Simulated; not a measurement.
A plane-wave DFT run (scalar-relativistic PAW potentials unless the input names others): input and command.

```yaml
crystal:
  lattice:
    - [2.884077795, 0.0, 0.0]
    - [-1.4420388975, 2.4976846369, 0.0]
    - [0.0, 0.0, 5.5920111205]
  atoms:
    - { symbol: Ti, position: [0.3333333333, 0.6666666667, 0.25] }
    - { symbol: Ti, position: [0.6666666667, 0.3333333333, 0.75] }
    - { symbol: O, position: [0.0, 0.0, 0.0] }
    - { symbol: O, position: [0.0, 0.0, 0.5] }
basis:
  ecutwfc: 420
kpoints:
  mp_grid: { grid: [0, 18, 8] }
hamiltonian:
  xc: pbe
  hubbard: { sites: [{ species: Ti, l: d, u_eff: 4.0 }] }
scf:
  occupations: { method: gaussian, width: 0.1 }
  max_iter: 60
output:
  forces: true
  eigenvalues: true
  stress: true
```

```bash
dft run input.yaml --threads 1 --pin off --max-ram 2560MiB --backend cpu --events-out ev --progress --plain --runs-dir out
```

What is wrong with this input?

The program refuses it, because of a mesh with a zero (kpoints.mp_grid.grid: [18, 18, 8] → [0, 18, 8]). With the sound run's settings it is accepted.

Abridged log:
```
Error: invalid value for `kpoints.mp_grid.grid`: each dimension must be in 1..=255
```